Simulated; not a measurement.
Crystal: TiOs.

```
CELL_PARAMETERS angstrom
3.08000 0.00000 0.00000
0.00000 3.08000 0.00000
0.00000 0.00000 3.08000
ATOMIC_POSITIONS crystal
Os 0.00000 0.00000 0.00000
Ti 0.50000 0.50000 0.50000
```

Base run:

| Quantity | Value |
| --- | --- |
| Program | unnamed code |
| Functional | PBE |
| Potentials or basis | built-in PAW |
| Cutoff | 420 eV (not typed: the program's choice for these potentials) |
| k mesh | 9 × 9 × 9 |
| Occupations | fermi-dirac, width 0.05 eV |
| Spin | no spin polarisation |
| Hubbard terms | Os d U = 3 eV, Ti d U = 3 eV |

Its results: band gap on the k mesh none (metal or under the smearing width); pressure 8.3 GPa.

Question: After a change of settings the same cell gave: band gap on the k mesh 0.18 eV, indirect (least direct gap 1.12 eV); pressure 19.1 GPa. Which change was it?
A. hubbard terms from Os d U = 3 eV, Ti d U = 3 eV to Os d U = 8 eV, Ti d U = 8 eV
B. hubbard terms from Os d U = 3 eV, Ti d U = 3 eV to Os d U = 2 eV, Ti d U = 2 eV
C. hubbard terms from Os d U = 3 eV, Ti d U = 3 eV to none; hubbard projectors from ortho-atomic (the default) to none

Answer: A.

Caveats: the U is typed as a test and isn't derived for this compound; the density of states is complete only up to the lowest level of the last band computed; U without spin polarisation on a metal has little footing (some runs); odd divisions of the mesh miss points on the zone boundary, where band edges often lie, so the gap on the mesh can be too wide (some runs); spin-orbit coupling is left out, which moves the levels of the heavy elements (some runs).

Timing: 7 timed runs behind this (inputs of 2 atoms) needed 2.7 to 5.3 s of wall time each (median 4.7 s), on 2 threads of AMD EPYC 7R43 (Zen 3). Launch command: `dft run input.yaml --threads 2 --pin off --max-ram 5632MiB --backend cpu --events-out ev --progress --plain --runs-dir out`. The hosts were shared, and the program was a development build.
